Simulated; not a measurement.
# Al$_{2}$O$_{3}$: opening a crack plane

Al$_{2}$O$_{3}$, R-3c, a = 4.809 Å, c = 13.123 Å. The program: PBE, PAW, 420 eV, Γ-centred 6×6×3 mesh on 20 atoms, Gaussian smearing 0.05 eV; no spin polarisation. One cut on (001) per cell of 20 atoms is opened rigidly by x, between planes of Al and O that stand 0.85 Å apart; y is the energy per area (20.026 Å², 1 eV/Å² = 16.02 J/m²).

```tsv
x (Å)	y (J/m²)
0.00	0.000
0.25	0.780
0.50	?
0.75	5.018
1.00	7.387
1.50	10.504
2.00	11.557
3.00	12.192
4.50	12.428
6.00	12.515
```

Q: Fit the universal binding curve y = W[1 − (1 + x/l) e^(−x/l)] to the other rows, give the peak stress, and predict the missing value.

A: Least squares gives W = 12.6 J/m² and l = 0.507 Å. The stress dy/dx peaks at x = l with W/(e l) = 91.4 GPa, for rigid faces. At x = 0.50: x/l = 0.986, y = 3.265 J/m². The run gave 2.658 J/m², so the fit is 0.607 J/m² too high, 4.9 % of the span of the series, against an rms of 0.286 J/m² on the fitted rows. One length l has to serve both the bottom of the well and the tail, and here they ask for different ones.

The high work of separation reflects where the cut runs. In corundum, two Al planes lie between successive O layers, so parting Al from the nearer O layer breaks the Al–O bonds of both and leaves an Al-rich face opposite an O-rich one. These faces are polar and non-stoichiometric, and the strongly ionic bonding makes them costly. A cut between the paired Al planes would leave equivalent, stoichiometric faces and is known to be much easier, so 12.6 J/m² is neither the cleavage energy of the favoured basal termination nor twice a single surface energy.

The computed energy climbs most steeply between 0.50 and 1.00 Å, so the fit gets the peak stress roughly right but places it too early, at 0.507 Å. The slow rise still visible from 3.00 to 6.00 Å probably comes from residual electrostatic attraction between the unlike faces, which a short-ranged exponential cannot follow. The peak stress describes ideal, simultaneous separation on this plane, not the fracture strength of alumina, which is governed by flaws.

Timing: 12 of the runs behind this (PBE single point; inputs of 20 atoms) took 8.3 to 76 s of wall time each (median 30 s), on 2 threads of AMD EPYC 7R43 (Zen 3). Launch command: `dft run input.yaml --threads 2 --pin off --max-ram 5120MiB --backend cpu --events-out ev --progress --plain --runs-dir out`. The hosts were shared with other jobs. The program was a development build.
